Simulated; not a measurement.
# K2AgSb, relaxed

Wanted: the geometry at rest of K2AgSb (a database entry, slightly rescaled), relaxing the atoms in a fixed cell, and its electronic structure there.

Computed, not measured: unnamed code, DFT, r2SCAN, no spin polarisation, plane waves, PAW.

## (1) The cell

Symmetry: C222_1, No. 20, orthorhombic system. The conventional cell has a = 8.395 Å, b = 10.572 Å, c = 6.359 Å, α = 90.00°, β = 90.00°, γ = 90.00°. Around K (site symmetry 1) lie 4 Sb at 3.61 to 3.79 Å and 5 K at 3.63 to 4.12 Å and 4 Ag at 3.81 to 4.06 Å. Ag (site symmetry 2) is surrounded by 2 Sb at 2.72 Å. Sb (site symmetry 2) is surrounded by 2 Ag at 2.72 Å.

Structure file:

```
CELL_PARAMETERS angstrom
5.28596 4.19738 0.00000
5.28596 -4.19738 0.00000
0.00000 0.00000 -6.35936
ATOMIC_POSITIONS crystal
K 0.68220 0.97440 0.76000
K 0.31780 0.02560 0.26000
K 0.97440 0.68220 0.24000
K 0.02560 0.31780 0.74000
Ag 0.50230 0.50230 0.00000
Ag 0.49770 0.49770 0.50000
Sb 0.23700 0.76300 0.75000
Sb 0.76300 0.23700 0.25000
```

The first density is read from a saved solution for the starting cell.

## (2) The walk to rest

File input.yaml:

```yaml
crystal:
  lattice:
    - [5.285962, 4.197378, 0.0]
    - [5.285962, -4.197378, 0.0]
    - [0.0, 0.0, -6.359357]
  atoms:
    - { symbol: K, position: [0.6822, 0.9744, 0.76] }
    - { symbol: K, position: [0.3178, 0.0256, 0.26] }
    - { symbol: K, position: [0.9744, 0.6822, 0.24] }
    - { symbol: K, position: [0.0256, 0.3178, 0.74] }
    - { symbol: Ag, position: [0.5023, 0.5023, 0.0] }
    - { symbol: Ag, position: [0.4977, 0.4977, 0.5] }
    - { symbol: Sb, position: [0.237, 0.763, 0.75] }
    - { symbol: Sb, position: [0.763, 0.237, 0.25] }
  symmetry: { tolerance: 0.0003 }
kpoints:
  mp_grid: { grid: [4, 4, 4], shift: [0, 0, 0] }
magnetization:
  spin_polarized: false
scf:
  occupations: { method: gaussian, width: 0.0412 }
  lower_state_search: "off"
hamiltonian:
  pseudopotentials: { kind: paw }
  xc: r2scan
basis:
  ecutwfc: 500
  fft_grid_basis: typed
relax:
  max_steps: 60
output:
  forces: true
  stress: true
  eigenvalues: true
  bader: true
  populations: true
  elf: true
  write_potential: true
  volumetric_format: npy
  dos:
    e_range: [-12, 8]
    de: 0.05
    projected: { site_lists: { Ag: [Ag], K: [K], Sb: [Sb] } }
  write_density: true
checkpoint:
  read: saved_state
```

Run with:

```bash
> dft run input.yaml --threads 2 --pin off --max-ram 3584MiB --backend cpu --events-out ev --progress --plain --runs-dir out
```

The program printed (excerpt; [...] marks lines left out):

```text
Warning: output.stress: scf.convergence.dr2_threshold = 1e-7 eV (the SCF's general default) is looser than the 8e-10 eV advised for a printed stress (1e-10 eV for each atom of the cell: 8). What an SCF threshold leaves in a stress goes as its square root, and in the free energy as the [...]
Warning: RAYON_NUM_THREADS=2 ignored (pool sized by the plan → 2); use --threads N
[...]
Pseudopotentials: kind: paw
Pseudopotential: K, paw, valence charge 9, recommended cutoff 500 eV (meta_gga), K.paw
Pseudopotential: Ag, paw, valence charge 19, recommended cutoff 500 eV (meta_gga), Ag.paw
Pseudopotential: Sb, paw, valence charge 15, recommended cutoff 500 eV (meta_gga), Sb.paw
Functional definition: r2SCAN
[...]
Crystal: 8 atoms, lattice volume = 282.192 Å³
Basis set: ecut = 500 eV, 7127 PW (Γ), exchange–correlation on 200×200×192 points (64 copies of the dense FFT grid, shifted against one another)
Bands: 63, of which v1, the nominal top of the filled ones, is band 52 counted from 1 (51 counted from 0)
Symmetry: 4 space group operations
Space group: C2221 (ITA 20), of the structure as read, at distance tolerance 2.0e-3 Å
k-points: 21 of 64 (time reversal used)
[...]
SCF iter   1: F=-34380.081992 eV  HF=-34380.078559 eV  |F-HF|=3.43e-3  |Δ(HF+E_count)|=         —  Δρ=6.54e-4  dr2=1.36e-3  dr2_τ=1.96e-4  ethr=2.24e-6  ⟨swp⟩=3.5  Hψ=8892  notcnv=0
[...]
relax step   1: F+E_penalty+E_count = -34380.08316604 eV  Δ(F+E_penalty+E_count) = +0.000e0 eV  max|allowed force component| = 1.122e-1 eV/Å  Δτ_max = 0.0000 Å  (6 SCF iters, accepted)
[...]
relax step   2: F+E_penalty+E_count = -34380.09045126 eV  Δ(F+E_penalty+E_count) = -7.285e-3 eV  max|allowed force component| = 4.449e-2 eV/Å  Δτ_max = 0.0226 Å  (6 SCF iters, dr2 threshold 7.87e-7 eV, accepted)
[...]
relax step   3: F+E_penalty+E_count = -34380.09501883 eV  Δ(F+E_penalty+E_count) = -4.568e-3 eV  max|allowed force component| = 1.199e-2 eV/Å  Δτ_max = 0.0408 Å  (7 SCF iters, dr2 threshold 1.24e-7 eV, accepted)
SCF iter   1: F=-34380.094405 eV  HF=-34380.087937 eV  |F-HF|=6.47e-3  |Δ(HF+E_count)|=         —  Δρ=3.06e-4  dr2=2.12e-4  dr2_τ=1.21e-2  ethr=1.45e-6  ⟨swp⟩=3.0  Hψ=3145  notcnv=0  defer=130
```

## (3) The log goes on

Output, continued (excerpt; [...] marks lines left out):

```text
[...]
SCF iter   2: F=-34380.094792 eV  HF=-34380.094861 eV  |F-HF|=6.92e-5  |Δ(HF+E_count)|=   6.92e-3  Δρ=1.88e-4  dr2=1.18e-4  dr2_τ=4.14e-6  ethr=2.03e-7  ⟨swp⟩=3.0  Hψ=2858  notcnv=0  defer=130
[...]
relax step   4: F+E_penalty+E_count = -34380.09514423 eV  Δ(F+E_penalty+E_count) = -1.254e-4 eV  max|allowed force component| = 5.308e-4 eV/Å  Δτ_max = 0.0058 Å  (6 SCF iters, accepted)
[...]
SCF iter   2: F=-34380.095144 eV  HF=-34380.095144 eV  |F-HF|=5.95e-9  |Δ(HF+E_count)|=   8.27e-9  Δρ=1.64e-6  dr2=1.07e-8  dr2_τ=3.41e-10  ethr=2.28e-11  ⟨swp⟩=7.1  Hψ=6747  notcnv=0
[...]
SCF converged after 2 iterations
Free energy (F): -34380.095144 eV
[...]
E sigma→0 (E₀):  -34380.095144 eV
Fermi energy:    6.216949 eV
[...]
--- Forces (eV/Å), atoms counted from 1 ---
  atom   1  K      0.00049039    -0.00035382     0.00029635
  atom   2  K     -0.00049039     0.00035382     0.00029635
[...]
    - { symbol: Ag, position: [0.5000404619255172, 0.5000404619255172, -6.81957105088143e-20] }
    - { symbol: Ag, position: [0.4999595380744828, 0.4999595380744828, 0.5] }
    - { symbol: Sb, position: [0.23865246188492412, 0.7613475381150758, 0.75] }
    - { symbol: Sb, position: [0.7613475381150758, 0.23865246188492412, 0.25] }
--- Löwdin populations: 8 sites ---
  site symbol       q [e]
     0      K      8.3807
     1      K      8.3807
     2      K      8.3807
     3      K      8.3807
     4     Ag     18.7831
     5     Ag     18.7831
     6     Sb     16.2607
     7     Sb     16.2607
  spilling = 0.003746 (of n_electrons = 104.000000)
--- Bader charges: 8 sites ---
  site symbol  charge [e]  shift [e]
     0      K      0.7576     0.0000
     1      K      0.7576     0.0000
     2      K      0.7576     0.0000
     3      K      0.7576     0.0000
     4     Ag     -0.3403     0.0003
     5     Ag     -0.3403     0.0003
     6     Sb     -1.1750     0.0003
     7     Sb     -1.1750     0.0003
  estimated error of the sums over rays = 2.9e-4 e
```

It took 3.4 min on 2 threads of Intel Xeon Platinum 8488C (Sapphire Rapids), shared host; peak memory 1.3 GiB.

Relaxation path:

```csv
step,energy from step 1 (eV/cell),largest force component (eV/Å)
1,0.0000,0.1122
2,-0.0073,0.0445
3,-0.0119,0.0120
4,-0.0120,0.0005
```

Step 1 is the start.

The largest move, 0.07 Å, is shared by several atoms, K2 among them.

## (4) Total and projected density of states

States per cell by energy window, from dos.tsv and pdos.tsv (tetrahedra; eV from the Fermi level):

```csv
from,to,total,Ag s,Ag d,K s,Sb s,Sb p
-9.0,-8.0,2.11,0.08,0.07,0.15,1.77,0.01
-8.0,-7.0,0.00,0.00,0.00,0.00,0.00,0.00
-7.0,-6.0,0.00,0.00,0.00,0.00,0.00,0.00
-6.0,-5.0,1.32,0.02,1.15,0.01,0.04,0.09
-5.0,-4.0,18.69,0.12,17.61,0.11,0.16,0.65
-4.0,-3.0,0.24,0.08,0.02,0.03,0.01,0.09
-3.0,-2.0,3.58,1.04,0.31,0.42,0.14,1.57
-2.0,-1.0,6.36,0.24,0.32,0.50,0.03,5.01
-1.0,0.0,1.83,0.01,0.11,0.12,0.00,1.52
0.0,1.0,0.04,0.00,0.00,0.03,0.00,0.00
1.0,2.0,4.77,0.30,0.06,1.66,0.18,0.70
2.0,3.0,4.35,0.64,0.07,0.78,0.14,0.66
3.0,4.0,4.75,0.31,0.03,1.17,0.06,0.35
```

On the mesh the valence top lies at -0.71 eV and the conduction bottom at 0.71 eV on this scale.

## (5) Atomic charges

Gathered by element (positive charge: electrons given up): Löwdin charges also hold the electrons that the projection spills.

```csv
element,atoms,Bader charge (e),Bader volume (Å³),Löwdin charge (e)
K,4,+0.76,25.2,+0.62
Ag,2,-0.34,35.9,+0.22
Sb,2,-1.18,54.8,-1.26
```

Löwdin charges rest on a small set of atomic orbitals that misses 0.4 % of the electrons, so they need not add up to the cell's charge and can differ from Bader's even in sign.

## (6) Maps of the fields

Maps in the plane spanned by a and b at height 0.750 along c (axes of the input's cell), one cell: a runs left to right (20 points from zero), b bottom to top (20 points), 77° apart. These are the smooth PAW fields, not the true ones near the nuclei.

Valence density. Ten steps from '0' (0.01 e/Å³) to '9' (22.00 e/Å³), finer at the low end (step k begins (100^(k/10) - 1)/99 of the way up):
```
00111110000256664100
01223221000135553100
01245532100012332000
01358963110000110000
01259984210000000000
01236864210000000000
00123442210000000000
00011222110000000000
00001111111000000000
10000000011000000001
32100000000000000013
55310000000000000135
66520000000000000136
66531000000000000135
56531000000000000024
34320000000000000002
11100000000011100000
00000000000133320000
00000000001356542000
00000000001356653100
```

ELF. Ten even steps from '0' (0.00) to '9' (0.88):
```
68877788601898799501
78644457830499999402
87431135761058997103
87410003574002552005
87410002465200000017
98530002455310000037
88753223454221000025
36875444543211100000
00367655432111100000
31014554321111100024
98400232211111100279
99950012111111000599
78982001111111000599
77995000111100000499
99995000000000000189
99972000000000000038
45410000000255410001
00000132002799983000
01235775004999998100
46788898303997799400
```

Atoms within 0.2 Å of the plane, in fractions of a and b: K at (0.68, 0.98), K at (0.02, 0.32), Sb at (0.24, 0.76).

Along short contacts, where the density is least:

```csv
contact,length (Å),minimum at (fraction),density (e/Å³),ELF
K1–Sb7,3.606,0.42,0.068,0.05
K1–K4,3.613,0.50,0.019,0.01
```

## (7) Outcome

| quantity | value |
| --- | --- |
| moves | 3 |
| energy gained | 1.5 meV/atom |
| largest move | 0.07 Å (K) |
| space group (0.01 Å), before / after | C222_1 / Cmcm |
| pressure left in the fixed cell | -0.5 GPa |
| gap (mesh) | 1.42 eV, indirect |
| least direct gap | 1.64 eV |
| Bader charges | K +0.76, Ag -0.34, Sb -1.18 e |

In words: In the fixed cell the largest move of an atom is 0.07 Å; the energy fell by 1.5 meV per atom. Within 0.01 Å the space group went from C222_1 to Cmcm. It is gapped: 1.42 eV, with the least direct gap at 1.64 eV. The run has no spin-orbit coupling, which matters for the gap with elements this heavy. By Bader's partition K gives up most (+0.76 e) and Sb takes most (-1.18 e). At the density minimum between K and Sb (3.61 Å) the ELF is 0.05 and the density 0.07 e/Å³, a closed-shell (ionic or weak) contact.

Limits of this run: the SCF threshold is loose for a stress.

These are semilocal Kohn-Sham gaps, which aren't the measured quantity. Such gaps usually fall short of the measured ones; spin-orbit coupling, left out here, narrows gaps with Sb, so the two errors partly cancel.
